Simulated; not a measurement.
## Calculated 75As NMR of the central transition for Li4Be3As3BrO12

Cell: a computed structure from the Materials Project (it need not be an observed phase), atoms as given.

```cif
data_Li4Be3As3BrO12
_symmetry_space_group_name_H-M 'P-43n'
_symmetry_Int_Tables_number 218
_cell_length_a 8.4137
_cell_length_b 8.4137
_cell_length_c 8.4137
_cell_angle_alpha 90.000
_cell_angle_beta 90.000
_cell_angle_gamma 90.000
loop_
_atom_site_label
_atom_site_type_symbol
_atom_site_symmetry_multiplicity
_atom_site_Wyckoff_symbol
_atom_site_fract_x
_atom_site_fract_y
_atom_site_fract_z
Li Li 8 e 0.1804 0.1804 0.1804
Be Be 6 d 0.2500 0.0000 0.5000
As As 6 c 0.2500 0.5000 0.0000
Br Br 2 a 0.0000 0.0000 0.0000
O O 24 i 0.1441 0.1366 0.4097
```

One atom of each set is listed.

All values are calculated (DFT, r2SCAN, plane waves and PAW, scalar-relativistic, 500 eV cutoff, Γ-centred 3×3×3 k-points, Fermi–Dirac smearing 0.02 eV), not measured.

75As has I = 3/2 and Q = 311.0 mb (Pyykkö 2018); at 16.4 T its Larmor frequency is ν₀ = 120.0 MHz. Only the quadrupole interaction is simulated: positions count from each site's isotropic chemical shift, and J coupling is left out, as are shift anisotropy and dipolar coupling, which fast spinning averages.

(1) Simulate the second-order pattern (fast magic-angle spinning, Gaussian broadening 0.2 kHz) of site As (4 O at 1.72 Å).

Results:

(1) The calculation gives C_Q = -4.17 MHz and η = 0.00, so ν_Q = 2.09 MHz and the centre of gravity lies at -30.3 ppm (-3.63 kHz).

(offset (kHz), height): (-9.468, 0), (-9.246, 0), (-9.024, 3), (-8.801, 4), (-8.579, 4), (-8.356, 4), (-8.134, 5), (-7.912, 5), (-7.689, 5), (-7.467, 5), (-7.244, 5), (-7.022, 5), (-6.800, 5), (-6.577, 5), (-6.355, 6), (-6.132, 6), (-5.910, 9), (-5.688, 68), (-5.465, 69), (-5.243, 47), (-5.020, 40), (-4.798, 36), (-4.576, 34), (-4.353, 32), (-4.131, 32), (-3.908, 31), (-3.686, 31), (-3.464, 31), (-3.241, 32), (-3.019, 33), (-2.796, 34), (-2.574, 36), (-2.352, 38), (-2.129, 42), (-1.907, 49), (-1.684, 61), (-1.462, 100), (-1.240, 66), (-1.017, 1), (-0.795, 0)

An axis of threefold or higher order runs through As, so V_zz lies along it and η is zero.

At this cell the r2SCAN pressure is -6 GPa, so with r2SCAN the cell would shrink if it were relaxed. The entry's cell may itself be off. The largest force is 1.0 eV/Å, so the atoms aren't at the calculated equilibrium and relaxing them would move these values.

The run behind this (46 atoms in its input) took 2.1 min (wall time) on one thread of Arm Neoverse V2. Command: `dft run input.yaml --threads 1 --pin off --max-ram 2560MiB --backend cpu --events-out ev --progress --plain --runs-dir out`. The host was shared, so the time is rough. The program was a development build.
